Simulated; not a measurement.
The system is EuNiGe3.

```
Eu Ge Ni
1.0
    -2.16576    2.16576    4.90648
     2.16576   -2.16576    4.90648
     2.16576    2.16576   -4.90648
Eu Ge Ni
1 3 1
Cartesian
  0.0000 0.0000 0.0160
  0.0000 0.0000 5.7228
  0.0000 2.1658 2.4275
  2.1658 0.0000 2.4275
  0.0000 0.0000 3.3947
```

The cell is a database's computed one.

Base run:

| Quantity | Value |
| --- | --- |
| Program | unnamed code |
| Functional | PBE |
| Potentials or basis | built-in PAW |
| Cutoff | 800 eV |
| Density cutoff | 3200 eV |
| k mesh | 9 × 9 × 9 |
| Occupations | fermi-dirac, width 0.05 eV |
| Spin | collinear spin, ferromagnetic start |
| Starting moments | [7.0, 0.0, 0.0, 0.0, 1.0] μB |

Its results: band gap on the k mesh none (metal or under the smearing width); pressure 1.8 GPa; net moment 6.75 μB per cell; site moments Eu +6.68; Ge -0.01; Ni -0.02 μB; largest force 0.114 eV/Å.

Task: The run is repeated on the same cell with these changes: functional from PBE to RPBE; cutoff from 800 eV to 420 eV (not typed: the program's choice for these potentials). What comes out?

Result: Band gap on the k mesh none (metal or under the smearing width); pressure 4.4 GPa; net moment 6.76 μB per cell; site moments Eu +6.69; Ge -0.01; Ni -0.02 μB; largest force 0.108 eV/Å.

RPBE binds less tightly than PBE, so the same cell stands under more pressure.

Caveats: spin-orbit coupling is left out, which moves the levels of the heavy elements; without U or exact exchange the f levels are misplaced, which can close gaps and shift moments and volumes; the PAW data sets come from PBE, with cores solved anew for the run's functional, which leaves a small shift of forces and pressure (some runs).

Wall-clock times with 5 atoms in the input: RPBE band structure, 2.5 min; PBE single point, 3 min. They ran on 2 threads of Arm Neoverse V1. Launch command: `dft run input.yaml --threads 2 --pin off --max-ram 5120MiB --backend cpu --events-out ev --progress --plain --runs-dir out`. Each time covers all that its run computed. The hosts were shared, so the times are rough. The program was a development build.
